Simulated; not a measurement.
## LiNbO₃: moving O off its site

LiNbO₃, R-3c, a = 5.185 Å, c = 13.688 Å. This isn't the usual stable structure of the compound. The program: r2SCAN, PAW, 500 eV, Γ-centred 6×6×6 mesh on 10 atoms, Gaussian smearing 0.05 eV; no spin polarisation.

```xyz
10
Lattice="2.5924 1.4967 4.5628 -2.5924 1.4967 4.5628 0.0000 -2.9934 4.5628" Properties=species:S:1:pos:R:3 pbc="T T T"
Li    0.0000    0.0000    3.4221
Li    0.0000    0.0000   10.2663
Nb    0.0000    0.0000    0.0000
Nb    0.0000    0.0000    6.8442
O    -0.6300   -1.4967    5.7035
O     1.6112    0.2027    5.7035
O    -0.9812    1.2940    5.7035
O     0.6300    1.4967    7.9849
O    -1.6112   -0.2027    7.9849
O     0.9812   -1.2940    7.9849
```

Atom 5 (O) moves by x along the unit vector (0.707, 0.707, 0.000), with its periodic images; all else is held. y is the free energy of the cell over the start, F the force along the path summed over the moved atoms.

| x (Å) | y (meV) | F (eV/Å) |
| --- | --- | --- |
| -0.200 | ? | ? |
| -0.150 | 118.3 | 1.52 |
| -0.100 | 53.8 | 1.05 |
| -0.050 | 13.8 | 0.54 |
| 0.000 | 0.0 | 0.00 |
| 0.050 | 14.6 | -0.59 |
| 0.100 | 59.9 | -1.23 |
| 0.150 | 138.9 | -1.94 |
| 0.175 | 192.0 | -2.31 |
| 0.200 | 254.7 | -2.71 |

Problem. Fit y = c2 x² + c3 x³ + c4 x⁴ to the energies of the other rows, give the force constant, and predict energy and force of the missing row.

Solution. Least squares on the rows shown. y = 5662.5 x² + 3052.9 x³ + 2363.4 x⁴. The force constant is 2 c2 = 11.3 eV/Å² (for all images moving together, not for a lone atom). The force −dy/dx at the missing row is 1.97 eV/Å (computed 1.96). At x = -0.200 the fit asked for gives 205.9 meV. The run gave 205.5 meV, so the fit is 0.4 meV too high, a small miss on the scale of the series.

Cost: 10 runs of about 9.1 core-minutes in all, on Intel Xeon Platinum 8488C (Sapphire Rapids) (shared hosts).